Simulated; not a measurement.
# NiH: the cost of one run

Program: an electronic-structure code. Level of theory: DFT PBE, scalar-relativistic, plane waves, PAW. These are calculated values, not measurements.

## 1. The system as given

Symmetry: Fm-3m, No. 225, cubic system. The conventional cell has a = 3.677 Å, b = 3.677 Å, c = 3.677 Å, α = 90.00°, β = 90.00°, γ = 90.00°. Ni (site symmetry m-3m) is surrounded by 6 H at 1.84 Å. Around H (site symmetry m-3m) lie 6 Ni at 1.84 Å.

Coordinates:

```cif
data_structure
_symmetry_space_group_name_H-M 'P 1'
_symmetry_Int_Tables_number 1
_cell_length_a 2.6003
_cell_length_b 2.6003
_cell_length_c 2.6003
_cell_angle_alpha 60.000
_cell_angle_beta 60.000
_cell_angle_gamma 60.000
_cell_volume 12.43
loop_
_atom_site_label
_atom_site_type_symbol
_atom_site_fract_x
_atom_site_fract_y
_atom_site_fract_z
_atom_site_occupancy
Ni1 Ni 0.00000 0.00000 0.00000 1
H1 H 0.50000 0.50000 0.50000 1
```

The structure comes from the Materials Project (structure only).

## 2. A first look at the start

Contents of input.yaml:

```yaml
crystal:
  lattice:
    - [0.0, 1.8386712457, 1.8386712457]
    - [1.8386712457, 0.0, 1.8386712457]
    - [1.8386712457, 1.8386712457, 0.0]
  atoms:
    - { symbol: Ni, position: [0.0, 0.0, 0.0], spin: 2.0 }
    - { symbol: H, position: [0.5, 0.5, 0.5] }
basis:
  ecutwfc: 420
kpoints:
  mp_grid: { grid: [8, 8, 8] }
hamiltonian:
  xc: pbe
scf:
  occupations: { method: gaussian, width: 0.1 }
  lower_state_search: "off"
output:
  forces: true
  stress: true
  eigenvalues: true
  populations: true
magnetization:
  spin_polarized: true
```

On the command line:

```bash
> dft run input.yaml --threads 1 --pin off --max-ram 1228MiB --backend cpu --events-out ev --progress --plain --runs-dir out
```

What time and memory should one allow on 1 thread of Arm Neoverse N1, shared host?

About 3.1 s, with a peak of 0.25 GiB.
